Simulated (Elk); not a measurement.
The system is KCl (Sylvite).

```
K Cl
1.0
     0.00000    3.14647    3.14647
     3.14647    0.00000    3.14647
     3.14647    3.14647    0.00000
K Cl
1 1
Direct
  0.00000 0.00000 0.00000
  0.50000 0.50000 0.50000
```

Base run:

* Program: Elk 11.2.3 (patched build)
* Functional: PBEsol
* Potentials or basis: APW+lo
* rgkmax: 8
* k mesh: 7 × 7 × 7
* Occupations: fermi-dirac, width 0.05 eV
* Spin: no spin polarisation

Its results: band gap on the k mesh 5.05 eV, direct.

The run is repeated on the same cell with these changes: functional from PBEsol to PBE. What comes out?

Band gap on the k mesh 5.21 eV, direct.

Time and hardware: two timed runs behind this (inputs of 2 atoms) took 10 s of wall time each, on 2 threads of Arm Neoverse V2. The hosts were shared with other jobs, which can slow a run.
